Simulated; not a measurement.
Input, command and steps of a relaxation.

```yaml
crystal:
  lattice:
    - [2.9260665477, -5.0643646784, -0.0006920274]
    - [2.9260665477, 5.0643646784, -0.0006920274]
    - [-1.9065481773, 0.0, 5.7020884765]
  atoms:
    - { symbol: Al, position: [0.8334889531, 0.1665110469, 0.0] }
    - { symbol: Al, position: [0.1665110469, 0.8334889531, 0.0] }
    - { symbol: Cl, position: [0.0707489301, 0.4251936564, 0.7703474173] }
    - { symbol: Cl, position: [0.5748063436, 0.9292510699, 0.2296525827] }
    - { symbol: Cl, position: [0.9292510699, 0.5748063436, 0.2296525827] }
    - { symbol: Cl, position: [0.4251936564, 0.0707489301, 0.7703474173] }
    - { symbol: Cl, position: [0.2193647727, 0.2193647727, 0.2321393544] }
    - { symbol: Cl, position: [0.7806352273, 0.7806352273, 0.7678606456] }
basis:
  ecutwfc: 420
kpoints:
  mp_grid: { grid: [6, 6, 4] }
hamiltonian:
  xc: pbe
  dispersion: d3bj
scf:
  occupations: { method: gaussian, width: 0.02 }
output:
  forces: true
  stress: true
  eigenvalues: true
relax:
  adjacent_minimum: "off"
  f_tol: 0.01
  max_steps: 30
  cell: { stress_tol: 0.1, fix: [volume] }
```

```bash
dft run input.yaml --threads 2 --pin off --max-ram 5120MiB --backend cpu --events-out ev --progress --plain --runs-dir out
```

All numbers below come from DFT PBE+D3(BJ), scalar-relativistic, plane waves, PAW.

The volume is held at 0.94 times that of the relaxed cell.

Of 4 frames 3 are shown, positions in Å and forces in eV/Å; the SCF threshold varies from step to step. Steps run on the plane waves of an earlier cell, with a Pulay correction in the pressure. The basis is chosen afresh for the last frame, the zero of the energies, and at times for earlier ones too; energy and pressure step there, also at an unchanged geometry.

```xyz
8
Lattice="2.9261 -5.0644 -0.0007 2.9261 5.0644 -0.0007 -1.9065 0.0000 5.7021" Properties=species:S:1:pos:R:3:forces:R:3 pbc="T T T" step=1 free_energy_over_end_meV_per_atom=2.76 pressure_GPa=2.71
Al    2.9261   -3.3778   -0.0007    0.0000   -0.0003    0.0000
Al    2.9261    3.3778   -0.0007    0.0000    0.0003    0.0000
Cl   -0.0175    1.7950    4.3922    0.0727   -0.1276   -0.2422
Cl    3.9631    1.7950    1.3085   -0.0727   -0.1276    0.2422
Cl    3.9631   -1.7950    1.3085   -0.0727    0.1276    0.2422
Cl   -0.0175   -1.7950    4.3922    0.0727    0.1276   -0.2422
Cl    0.8412    0.0000    1.3234    0.1444    0.0000    0.2475
Cl    3.1044    0.0000    4.3773   -0.1444    0.0000   -0.2475
8
Lattice="2.9334 -5.0769 -0.0013 2.9334 5.0769 -0.0013 -1.9125 0.0000 5.6741" Properties=species:S:1:pos:R:3:forces:R:3 pbc="T T T" step=2 free_energy_over_end_meV_per_atom=0.19 pressure_GPa=1.62
Al    2.9334   -3.3863   -0.0013    0.0000    0.0025    0.0000
Al    2.9334    3.3863   -0.0013    0.0000   -0.0025    0.0000
Cl   -0.0169    1.7958    4.3483    0.0223   -0.0391   -0.0093
Cl    3.9712    1.7958    1.3232   -0.0223   -0.0391    0.0093
Cl    3.9712   -1.7958    1.3232   -0.0223    0.0391    0.0093
Cl   -0.0169   -1.7958    4.3483    0.0223    0.0391   -0.0093
Cl    0.8468    0.0000    1.3399    0.0461    0.0000    0.0217
Cl    3.1076    0.0000    4.3315   -0.0461    0.0000   -0.0217
8
Lattice="2.9381 -5.0846 -0.0023 2.9381 5.0846 -0.0023 -1.9175 0.0000 5.6572" Properties=species:S:1:pos:R:3:forces:R:3 pbc="T T T" step=4 free_energy_over_end_meV_per_atom=0.00 pressure_GPa=1.36
Al    2.9381   -3.3918   -0.0023    0.0000    0.0029    0.0000
Al    2.9381    3.3918   -0.0023    0.0000   -0.0029    0.0000
Cl   -0.0150    1.7913    4.3352   -0.0027    0.0015   -0.0040
Cl    3.9736    1.7913    1.3174    0.0027    0.0015    0.0040
Cl    3.9736   -1.7913    1.3174    0.0027   -0.0015    0.0040
Cl   -0.0150   -1.7913    4.3352   -0.0027   -0.0015   -0.0040
Cl    0.8556    0.0000    1.3380   -0.0048    0.0000    0.0018
Cl    3.1030    0.0000    4.3146    0.0048    0.0000   -0.0018
```

The run took 39 s on 2 threads of Intel(R) Xeon(R) Processor @ 2.70GHz, on a shared host, peak memory 0.57 GiB.